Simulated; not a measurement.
# NiO₂: what changed settings do

The reference input for the program (plane-wave DFT with PAW):

```yaml
crystal:
  lattice:
    - [2.4377, -1.40705, 0.0]
    - [2.4377, 1.40705, 0.0]
    - [-1.60732, 0.0, 4.52531]
  atoms:
    - { symbol: Ni, position: [0.0, 0.0, 0.0], spin: 2.0 }
    - { symbol: O, position: [0.738, 0.738, 0.231] }
    - { symbol: O, position: [0.262, 0.262, 0.769] }
basis:
  ecutwfc: 420
kpoints:
  mp_grid: { grid: [6, 6, 4] }
hamiltonian:
  xc: pbe
scf:
  occupations: { method: gaussian, width: 0.1 }
  lower_state_search: "off"
output:
  forces: true
  stress: true
  eigenvalues: true
  populations: true
magnetization:
  spin_polarized: true
```

Command:

```bash
dft run input.yaml --threads 1 --pin off --max-ram 1331MiB --backend cpu --events-out ev --progress --plain --runs-dir out
```

The run converges in 16 SCF iterations on 47 irreducible k-points: pressure -10.00 GPa, largest force 1.772 eV/Å, gap on the sampled k-points 0.89 eV, cell moment 0.00 μB. It warns that the starting moments were lost.

These settings were drawn at random to show what each does; none of the numbers is a converged property of the crystal. Each trial's input is given as a difference from the reference's; energies are extrapolated to zero smearing where there is one, and pressure is positive in compression. Charged cells sit in a uniform background, and their pressures hang on that convention.

Trial 1:

```diff
 crystal:
   atoms:
-    - { symbol: Ni, position: [0.0, 0.0, 0.0], spin: 2.0 }
+    - { symbol: Ni, position: [0.0, 0.0, 0.0] }
 basis:
+  xc_grid: 1
 kpoints:
-  mp_grid: { grid: [6, 6, 4] }
+  mp_grid: { kspacing: 0.85 }
 scf:
-  occupations: { method: gaussian, width: 0.1 }
-  lower_state_search: "off"
+  occupations: { method: methfessel_paxton, width: 0.0036 }
+  mixing:
+    algorithm: broyden
+    beta: 0.26
+    preconditioner: kerker_dos
+    globalisation: backtrack
+  eigensolver: { kind: davidson }
+  max_iter: 50
 output:
-  populations: true
-magnetization:
-  spin_polarized: true
```

The run converges in 8 SCF iterations on 14 irreducible k-points: energy 5.22 meV per atom above the reference, pressure -9.83 GPa, largest force 1.721 eV/Å, gap on the sampled k-points 0.85 eV.

Trial 2:

```diff
 crystal:
   atoms:
-    - { symbol: Ni, position: [0.0, 0.0, 0.0], spin: 2.0 }
+    - { symbol: Ni, position: [0.0, 0.0, 0.0] }
 basis:
-  ecutwfc: 420
+  ecutwfc: 500
 scf:
-  lower_state_search: "off"
 output:
-  populations: true
-magnetization:
-  spin_polarized: true
```

The run converges in 7 SCF iterations on 47 irreducible k-points: energy 4.56 meV per atom below the reference, pressure -10.02 GPa, largest force 1.774 eV/Å, gap on the sampled k-points 0.89 eV.

Trial 3:

```diff
 crystal:
   atoms:
-    - { symbol: Ni, position: [0.0, 0.0, 0.0], spin: 2.0 }
+    - { symbol: Ni, position: [0.0, 0.0, 0.0] }
+total_charge: -2
 basis:
-  ecutwfc: 420
+  ecutwfc: 0
 scf:
-  occupations: { method: gaussian, width: 0.1 }
-  lower_state_search: "off"
+  occupations: { method: gaussian, width: 0.38 }
+  n_extra_bands: 1
+  max_iter: 83
 output:
-  populations: true
+  optics: { e_range: [0, 10], sigma: 0.2 }
-magnetization:
-  spin_polarized: true
```

The program refuses the input:

```text
Error: invalid value for `basis.ecutwfc`: must be finite and > 0; got 0 eV
```

Trial 4:

```diff
 crystal:
   atoms:
-    - { symbol: Ni, position: [0.0, 0.0, 0.0], spin: 2.0 }
+    - { symbol: Ni, position: [0.0, 0.0, 0.0] }
-basis:
-  ecutwfc: 420
+basis: {}
 scf:
-  lower_state_search: "off"
 output:
-  populations: true
-magnetization:
-  spin_polarized: true
```

The run converges in 8 SCF iterations on 47 irreducible k-points: the reference's energy to 0.01 meV per atom, pressure -10.00 GPa, largest force 1.772 eV/Å, gap on the sampled k-points 0.89 eV.

Trial 5 (origin moved):

```diff
 crystal:
   atoms:
-    - { symbol: Ni, position: [0.0, 0.0, 0.0], spin: 2.0 }
-    - { symbol: O, position: [0.738, 0.738, 0.231] }
-    - { symbol: O, position: [0.262, 0.262, 0.769] }
+    - { symbol: Ni, position: [0.562, 0.595, 0.909] }
+    - { symbol: O, position: [1.3, 1.333, 1.14] }
+    - { symbol: O, position: [0.824, 0.857, 1.678] }
 kpoints:
-  mp_grid: { grid: [6, 6, 4] }
+  mp_grid: { grid: [2, 2, 1] }
 hamiltonian:
+  dispersion: d3bjatm
 scf:
-  lower_state_search: "off"
 output:
-  populations: true
 magnetization:
+  initial_magnetization: 1.0
+  spin_locking: { lock_magnetization: hard }
```

The run converges in 12 SCF iterations on 3 irreducible k-points: pressure -7.52 GPa, largest force 2.578 eV/Å, cell moment 1.00 μB. It warns that the SCF threshold is loose for the stress.

Trial 6:

```diff
 crystal:
   atoms:
-    - { symbol: Ni, position: [0.0, 0.0, 0.0], spin: 2.0 }
+    - { symbol: Ni, position: [0.0, 0.0, 0.0] }
 basis:
-  ecutwfc: 420
+  ecutwfc: "12 Ha"
 hamiltonian:
-  xc: pbe
+  xc: lda
 scf:
-  lower_state_search: "off"
 output:
-  populations: true
-magnetization:
-  spin_polarized: true
```

The run converges in 8 SCF iterations on 47 irreducible k-points: pressure -24.46 GPa, largest force 2.485 eV/Å, gap on the sampled k-points 0.75 eV. It warns that the cutoff lies under the recommended one, 420 eV for these potentials.

Trial 7:

```diff
 crystal:
   atoms:
-    - { symbol: Ni, position: [0.0, 0.0, 0.0], spin: 2.0 }
+    - { symbol: Ni, position: [0.0, 0.0, 0.0] }
 basis:
-  ecutwfc: 420
+  ecutwfc: 530
 kpoints:
-  mp_grid: { grid: [6, 6, 4] }
+  mp_grid: { grid: [1, 3, 1] }
 scf:
-  lower_state_search: "off"
+  mixing: { preconditioner: ldos }
+  convergence: { dr2_threshold: "1e-6 eV" }
+  max_iter: 50
 output:
-  populations: true
+accuracy: low
-magnetization:
-  spin_polarized: true
```

The run converges in 8 SCF iterations on 2 irreducible k-points: energy 561 meV per atom above the reference, pressure -5.37 GPa, largest force 2.095 eV/Å, gap on the sampled k-points 1.51 eV. It warns that the SCF threshold is loose for the forces; that the SCF threshold is loose for the stress; that the mesh lowers the symmetry.

Trial 8:

```diff
 crystal:
   atoms:
-    - { symbol: Ni, position: [0.0, 0.0, 0.0], spin: 2.0 }
+    - { symbol: Ni, position: [0.0, 0.0, 0.0] }
 kpoints:
-  mp_grid: { grid: [6, 6, 4] }
+  mp_grid: { grid: [1, 4, 2] }
 scf:
-  lower_state_search: "off"
+  n_extra_bands: 30
 output:
-  populations: true
-magnetization:
-  spin_polarized: true
```

The run converges in 8 SCF iterations on 6 irreducible k-points: energy 509 meV per atom above the reference, pressure -5.65 GPa, largest force 1.717 eV/Å, gap on the sampled k-points 1.33 eV. It warns that the mesh lowers the symmetry.

Wall time of the runs with 3 atoms in the input, where recorded: PBE single point (6 runs), 1.3 to 14 s each; LDA single point, 3.2 s; PBE+D3(BJ)+ATM single point, 3.7 s. They ran on one thread (processor not recorded). Each time covers all that its run computed. The program was a development build.
